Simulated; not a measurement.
# TlBr: energy along a strain

TlBr, Pm-3m, a = 3.970 Å (as given, not relaxed at this level: -2.6 GPa). The program: LDA, PAW, 420 eV, Γ-centred 8×8×8 mesh on 2 atoms, Gaussian smearing 0.05 eV; no spin polarisation. Cell vectors (Å): 3.970 0.000 0.000; 0.000 3.970 0.000; 0.000 0.000 3.970. The cell is strained by x per cent times the pattern (1 1 0 0 0 0) in the order xx yy zz yz xz xy (engineering shears), with fractional coordinates held. y is the free energy over the start, V0 = 31.285 Å³/atom.

```tsv
x (%)	y (meV/atom)
-6.00	?
-4.50	-23.57
-3.00	-21.07
-1.50	-12.99
0.00	0.00
1.50	17.30
3.00	38.38
4.50	62.76
5.25	76.06
6.00	90.02
```

Q: Fit y = c1 x + c2 x² + c3 x³ to the other rows, get the stiffness along the pattern, and predict the missing energy.

A: Least squares on the rows shown. y = 10.135 x + 0.96771 x² − 0.026272 x³. The clamped-ion stiffness p·C·p = 2 × 9.677 eV × 160.2 / 31.285 Å³ = 99 GPa (second derivative at the start, which stands under stress). At x = -6.00 the fit asked for gives -20.30 meV/atom. The run gave -19.73 meV/atom, so the fit is 0.57 meV/atom too low, 0.5 % of the span of the series, against an rms of 0.05 meV/atom on the fitted rows. The row lies outside the fitted range. With a term in x⁴ added, a fit to the same known rows predicts -19.78 meV/atom, so most of the miss is curvature that the known rows already hold.

Spin–orbit coupling is left out, which can shift energies with elements as heavy as these.

Timing: 10 of the runs behind this (LDA single point; inputs of 2 atoms) took 1.6 to 3.3 s of wall time each (median 3.1 s), on one thread (processor not recorded). The program was a development build.
